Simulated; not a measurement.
# Ag: what changed settings do

The reference input for the program (plane-wave DFT with PAW):

```yaml
crystal:
  lattice:
    - [1.4730471633, 0.8504641762, 7.20465]
    - [-1.4730471633, 0.8504641762, 7.20465]
    - [0.0, -1.7009283525, 7.20465]
  atoms:
    - { symbol: Ag, position: [0.0, 0.0, 0.0] }
    - { symbol: Ag, position: [0.777719, 0.777719, 0.777719] }
    - { symbol: Ag, position: [0.222281, 0.222281, 0.222281] }
basis:
  ecutwfc: 420
kpoints:
  mp_grid: { grid: [6, 6, 6] }
hamiltonian:
  xc: pbe
scf:
  occupations: { method: gaussian, width: 0.1 }
output:
  forces: true
  stress: true
  eigenvalues: true
```

Command:

```bash
dft run input.yaml --threads 1 --pin off --max-ram 1331MiB --backend cpu --events-out ev --progress --plain --runs-dir out
```

The run converges in 6 SCF iterations on 32 irreducible k-points: pressure -0.12 GPa, largest force 0.005 eV/Å, no gap.

These settings were drawn at random to show what each does; none of the numbers is a converged property of the crystal. Each trial's input is given as a difference from the reference's; energies are extrapolated to zero smearing where there is one, and pressure is positive in compression. Charged cells sit in a uniform background, and their pressures hang on that convention.

Trial 1:

```diff
 basis:
-  ecutwfc: 420
+  ecutwfc: 430
 kpoints:
-  mp_grid: { grid: [6, 6, 6] }
+  mp_grid: { grid: [2, 6, 6] }
```

The run converges in 6 SCF iterations on 26 irreducible k-points: energy 21.5 meV per atom below the reference, pressure -0.21 GPa, largest force 0.028 eV/Å, no gap. It warns that the mesh lowers the symmetry.

Trial 2:

```diff
 basis:
-  ecutwfc: 420
+  ecutwfc: 390
 scf:
-  occupations: { method: gaussian, width: 0.1 }
+  occupations: { method: methfessel_paxton, width: 0.055 }
```

The run converges in 6 SCF iterations on 32 irreducible k-points: energy 0.79 meV per atom above the reference, pressure -0.05 GPa, largest force 0.004 eV/Å, no gap. It warns that the cutoff lies under the recommended one, 420 eV for these potentials.

Trial 3:

```diff
 hamiltonian:
-  xc: pbe
+  xc: lda
```

The run converges in 7 SCF iterations on 32 irreducible k-points: pressure -10.91 GPa, largest force 0.003 eV/Å, no gap.

Trial 4:

```diff
-basis:
-  ecutwfc: 420
+basis: {}
```

The run converges in 6 SCF iterations on 32 irreducible k-points: the reference's energy to 0.01 meV per atom, pressure -0.12 GPa, largest force 0.005 eV/Å, no gap.

Trial 5:

```diff
 hamiltonian:
-  xc: pbe
+  xc: pbesol
```

The run converges in 7 SCF iterations on 32 irreducible k-points: pressure -6.67 GPa, largest force 0.003 eV/Å, no gap.

Trial 6:

```diff
 basis:
-  ecutwfc: 420
+  ecutwfc: 410
 kpoints:
-  mp_grid: { grid: [6, 6, 6] }
+  mp_grid: { grid: [3, 3, 3] }
 hamiltonian:
-  xc: pbe
+  xc: pbesol
 scf:
-  occupations: { method: gaussian, width: 0.1 }
+  occupations: { method: gaussian, width: 0.015 }
+  n_extra_bands: 2
+  convergence: { dr2_threshold: "1e-11 eV" }
```

The run converges in 10 SCF iterations on 6 irreducible k-points: pressure -10.11 GPa, largest force 0.079 eV/Å, no gap. It warns that the cutoff lies under the recommended one, 420 eV for these potentials.

Trial 7:

```diff
+total_charge: -0.1
 basis:
+  xc_grid: 1
 kpoints:
-  mp_grid: { grid: [6, 6, 6] }
+  mp_grid: { grid: [3, 6, 1] }
+  band_path: { path: [[0, 0, 0], [0.5, 0, 0], [0.5, 0.5, 0.5]], npoints: 4 }
 scf:
+  mixing: { algorithm: msr1, ndim: 1, preconditioner: local_kerker }
+  convergence: { dr2_threshold: "1e-5 eV" }
+  max_iter: 92
```

The run converges in 12 SCF iterations on 10 irreducible k-points: pressure -0.95 GPa (with the neutralising background of the charged cell), largest force 0.083 eV/Å, no gap. It warns that the SCF threshold is loose for the forces; that the SCF threshold is loose for the stress; that the mesh lowers the symmetry.

Trial 8 (volume scaled):

```diff
 crystal:
   lattice:
-    - [1.4730471633, 0.8504641762, 7.20465]
-    - [-1.4730471633, 0.8504641762, 7.20465]
-    - [0.0, -1.7009283525, 7.20465]
+    - [1.5019377757, 0.8671441791, 7.3459535211]
+    - [-1.5019377757, 0.8671441791, 7.3459535211]
+    - [0.0, -1.7342883582, 7.3459535211]
+total_charge: 12
 hamiltonian:
-  xc: pbe
+  xc: revpbe
+  dispersion: d3bjatm
 scf:
-  occupations: { method: gaussian, width: 0.1 }
+  occupations: { method: gaussian, width: 2.0 }
+  max_iter: 100
```

The run converges in 9 SCF iterations on 32 irreducible k-points: pressure -2.36 GPa (with the neutralising background of the charged cell), largest force 0.083 eV/Å, no gap. Forces of revPBE on these PAW sets can be off by 10 %.

Trial 9 (atom left out):

```diff
 crystal:
   atoms:
-    - { symbol: Ag, position: [0.777719, 0.777719, 0.777719] }
 basis:
-  ecutwfc: 420
+  ecutwfc: "10 Ha"
 kpoints:
-  mp_grid: { grid: [6, 6, 6] }
+  mp_grid: { grid: [1, 1, 1] }
+  band_path: { path: [[0, 0, 0], [0.5, 0, 0], [0.5, 0.5, 0.5]], npoints: 4 }
 scf:
+  n_extra_bands: 1
+  max_iter: 85
```

The run converges in 9 SCF iterations on 1 irreducible k-point: pressure -5.62 GPa, largest force 0.375 eV/Å, no gap. It warns that the cutoff lies under the recommended one, 420 eV for these potentials.

Trial 10:

```diff
 crystal:
   atoms:
-    - { symbol: Ag, position: [0.0, 0.0, 0.0] }
-    - { symbol: Ag, position: [0.777719, 0.777719, 0.777719] }
-    - { symbol: Ag, position: [0.222281, 0.222281, 0.222281] }
+    - { symbol: Ag, position: [0.21, 0.374, 0.756] }
+    - { symbol: Ag, position: [0.987719, 1.151719, 1.533719] }
+    - { symbol: Ag, position: [0.432281, 0.596281, 0.978281] }
-basis:
-  ecutwfc: 420
+basis: {}
 kpoints:
-  mp_grid: { grid: [6, 6, 6] }
+  mp_grid: { grid: [3, 3, 3] }
 hamiltonian:
+  dispersion: true
 scf:
-  occupations: { method: gaussian, width: 0.1 }
+  occupations: { method: fermi_dirac }
+  mixing: { algorithm: anderson, beta: 0.19 }
+  initial_density: { chi_scale: 0, normalization: atom }
+  max_iter: 59
+accuracy: high
+magnetization:
+  spin_polarized: true
+  initial_magnetization: 4.0
```

The program refuses the input:

```text
Error: YAML parse error: error: line 15 column 15: hamiltonian.dispersion: expected `none`, `rvv10`, `d3bj`, `d3bjatm`, `d4` or a map `{method: …, s8: …, a1: …, a2_bohr: …}` (numbers without units, a2 in bohr) or `{method: …, functional: …}`, got a boolean
```

Next try, with these keys changed back:

```diff
 hamiltonian:
-  dispersion: true
```

The run converges in 20 SCF iterations on 6 irreducible k-points: energy 258 meV per atom below the reference, pressure -3.42 GPa, largest force 0.063 eV/Å, no gap, cell moment 0.00 μB. It warns that the starting moments were lost; that the state wasn't tested for a lower one.

Trial 11:

```diff
+total_charge: -0.5
 basis:
+  ecutrho_ratio: 2.5
 kpoints:
-  mp_grid: { grid: [6, 6, 6] }
+  mp_grid: { grid: [3, 3, 3] }
 hamiltonian:
-  xc: pbe
+  xc: lda
 scf:
-  occupations: { method: gaussian, width: 0.1 }
+  occupations: { method: fermi_dirac, width: "0.02 Ry" }
+  max_iter: 95
```

The program refuses the input:

```text
Error: YAML parse error: error: line 13 column 18: invalid u32
```

Next try, with these keys changed back:

```diff
 basis:
-  ecutrho_ratio: 2.5
```

The run converges in 7 SCF iterations on 6 irreducible k-points: pressure -13.95 GPa (with the neutralising background of the charged cell), largest force 0.013 eV/Å, no gap.

Trial 12:

```diff
 scf:
-  occupations: { method: gaussian, width: 0.1 }
+  occupations: { method: gaussian, width: 0.16 }
```

The run converges in 6 SCF iterations on 32 irreducible k-points: energy 0.03 meV per atom below the reference, pressure -0.17 GPa, largest force 0.005 eV/Å, no gap.

Wall-clock times, where recorded: PBEsol single point (2 runs, 3 atoms), 2.2 to 5.1 s each; LDA single point (2 runs, 3 atoms), 2 to 5.8 s each; PBE single point (8 runs, 2 to 3 atoms), 1.3 to 7.7 s each; revPBE+D3(BJ)+ATM single point (3 atoms), 8.1 s. They ran on one thread (processor not recorded). Each time covers all that its run computed. The program was a development build.
